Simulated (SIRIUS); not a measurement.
Crystal: NbIr.

```xyz
2
Lattice="2.8503 0.0000 0.0000 0.0000 2.8503 0.0000 0.0000 0.0000 3.8610" Properties=species:S:1:pos:R:3 pbc="T T T"
Ir    0.0000    0.0000    0.0000
Nb    1.4252    1.4252    1.9305
```

* Program: SIRIUS 7.10.0
* Task: single point
* Functional: PBE
* Potentials or basis: PseudoDojo 0.4.1 PBE standard (scalar relativistic)
* Cutoff: 1127 eV
* Density cutoff: 4507 eV
* k mesh: 9 × 9 × 7
* Occupations: fermi-dirac, width 0.05 eV
* Spin: no spin polarisation

On this cell: pressure 6.1 GPa; largest force under 0.003 eV/Å; band gap on the k mesh none (metal or under the smearing width).

The same run follows on a disturbed copy (atoms moved at random, drawn with an rms of 0.05 Å):

```
CELL_PARAMETERS angstrom
2.85035 0.00000 0.00000
0.00000 2.85035 0.00000
0.00000 0.00000 3.86100
ATOMIC_POSITIONS crystal
Ir 0.00211 0.99702 0.99892
Nb 0.50037 0.51114 0.49203
```

Question: What changes?

Answer: The energy (extrapolated to zero smearing) moves by +3.9 meV/atom; pressure 6.3 GPa; largest force 0.340 eV/Å; band gap on the k mesh none (metal or under the smearing width).

Forces in eV/Å, atoms in the order of the input:
```
Ir  -0.026  0.209 -0.267
Nb   0.026 -0.209  0.267
```

Stress tensor (GPa, compression positive):
```
 5.60  0.00  0.02
 0.00  5.54 -0.19
 0.02 -0.19  7.84
```

Of two timed runs behind this (PBE single point; inputs of 2 atoms), the shorter needed 95 s of wall time and the longer 7.6 min, on one thread of Arm Neoverse V1. The hosts were shared with other jobs, which can slow a run.
